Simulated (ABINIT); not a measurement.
Runs of ABINIT 10.8.3 (patched build) on MnAu. It takes space group P4/mmm (No. 123, tetragonal). The conventional cell has a = 3.189 Å, b = 3.189 Å, c = 3.310 Å, α = 90.00°, β = 90.00°, γ = 90.00°. Around Au (site symmetry 4/mmm) lie 8 Mn at 2.80 Å and 4 Au at 3.19 Å. Mn (site symmetry 4/mmm) is surrounded by 8 Au at 2.80 Å and 4 Mn at 3.19 Å. The cell comes from a database or a generator and needn't be the stable form of this composition.

```tsv
smearing	gap on the mesh (eV)	pressure (GPa)	moment (μB)
fermi-dirac 0.2 eV	none	(a)	4.09
cold-b (ABINIT) 0.2 eV	none	-1.3	4.10
gaussian 0.2 eV	none	-1.2	4.12
methfessel-paxton 0.2 eV	none	-1.2	4.12
cold (ABINIT) 0.2 eV	none	-1.3	4.10
```

Alike in all rows: task single point; level PBE; potentials or basis JTH PAW PBE v2.0; spin collinear, ferromagnetic start; cell as given; k mesh 8 × 8 × 8; cutoff (eV) 707.

Estimate the missing entries.

(a) -1.5.

A k mesh can miss the band edges, and the runs leave out spin-orbit coupling on Au.

A gap of «none» marks a metal or a gap under the smearing width.

Time and hardware: 5 timed runs behind this (PBE single point; inputs of 2 atoms) took 2.9 to 3.3 min of wall time each (median 3 min), on one thread of Arm Neoverse V2. Launch command: `abinit run.abi > log 2>&1`. The hosts were shared, so the times are rough.
